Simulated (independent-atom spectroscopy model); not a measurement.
Ni₂P: microprobe k-ratios

Material: Ni₂P, density 7.351 g/cm³ (from a cell in the Crystallography Open Database). k-ratios are calculated against notional pure-element standards by Monte Carlo with 8000 tracks; absorption is included, secondary fluorescence is not, and H to Be give no line.

Input settings:

```yaml
task: "epma"
elements: ["Ni", "P"]
counts: [2, 1]
density: 7.351   # g/cm^3
beam_energy: 20.0   # keV
take_off_angle: 40   # deg
```

Beam 20 keV at normal incidence, take-off angle 40°.

```
 line  mass share (%)  k-ratio  k / mass fraction  escaping fraction  mean depth (nm)
Ni Kα            79.1    0.779               0.98               0.98              290
 P Kα            20.9    0.134               0.64               0.54              380
```

Run: 0.92 s of CPU time on 1 thread of Intel(R) Xeon(R) Processor @ 2.60GHz (shared host), peak memory 0.87 GiB. The time includes the standards where they had not yet been cached.
